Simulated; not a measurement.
Runs of the program on YHSe. It takes space group P-6m2 (No. 187, hexagonal). The conventional cell has a = 3.841 Å, b = 3.841 Å, c = 3.916 Å, α = 90.00°, β = 90.00°, γ = 120.00°. Y (site symmetry -6m2) is surrounded by 3 H at 2.22 Å. Around Se (site symmetry -6m2) lie 6 Y at 2.96 Å and 6 H at 2.96 Å. H (site symmetry -6m2) has 3 Y at 2.22 Å as nearest neighbours. The cell comes from a database or a generator and needn't be the stable form of this composition.

```tsv
task	level	U	cell	k mesh	cutoff (eV)	smearing	points for each segment of the path	hubbard projectors	double counting	gap on the mesh (eV)	pressure (GPa)
band structure	HSE06	-	as given	5 × 5 × 4	420	fermi-dirac 0.05 eV	4	-	-	2.30	-
band structure	PBE0	-	as given	5 × 5 × 4	420	fermi-dirac 0.05 eV	4	-	-	(b)	-
band structure	LDA	-	as given	5 × 5 × 4	420	fermi-dirac 0.05 eV	14	-	-	1.36	-5.5
phonons	BLYP+D4	-	atoms moved at random, drawn with an rms of 0.15 Å	6 × 6 × 5	420	fixed	-	-	-	1.94	-
single point	r2SCAN+rVV10+U	Y d U = 8 eV	as given	8 × 8 × 7	500	tetrahedron	-	ortho-atomic (the default)	fll (the default)	3.44	12.2
band structure	PBEsol	-	as given	5 × 5 × 4	420	fermi-dirac 0.05 eV	14	-	-	1.40	(c)
band structure	r2SCAN0	-	as given	5 × 5 × 4	500	fermi-dirac 0.05 eV	4	-	-	(a)	-
band structure	r2SCAN	-	as given	5 × 5 × 4	500	fermi-dirac 0.05 eV	14	-	-	2.05	0.0
```

Alike in all rows: potentials or basis built-in PAW; no spin polarisation.

Q: Fill in the values left out.

A: (a) 3.29; (b) 2.94; (c) -3.3.

Caveats: the PAW data sets come from PBE, with cores solved anew for the run's functional, which leaves a small shift of forces and pressure; odd divisions of the mesh miss points on the zone boundary, where band edges often lie, so the gap on the mesh can be too wide (some runs); the potentials were made for another functional, which shifts forces and pressure (some runs).

A k mesh can miss the band edges, and the runs leave out spin-orbit coupling on Se, Y.

Not every run made on this cell is shown here.

Run times: 8 timed runs behind this needed 3.9 s to 3.5 min of wall time each (median 56 s), on 2 threads of Arm Neoverse V1 or Arm Neoverse V2. Among them: PBEsol band structure, 3.9 s; LDA band structure, 5.8 s; r2SCAN band structure, 8 s; PBE0 band structure, 2.8 min; HSE06 band structure, 2.9 min; r2SCAN0 band structure, 3.5 min. Launch command: `dft run input.yaml --threads 2 --pin off --max-ram 5632MiB --backend cpu --events-out ev --progress --plain --runs-dir out`. This isn't a like-for-like benchmark. The hosts were shared with other jobs. The program was a development build.
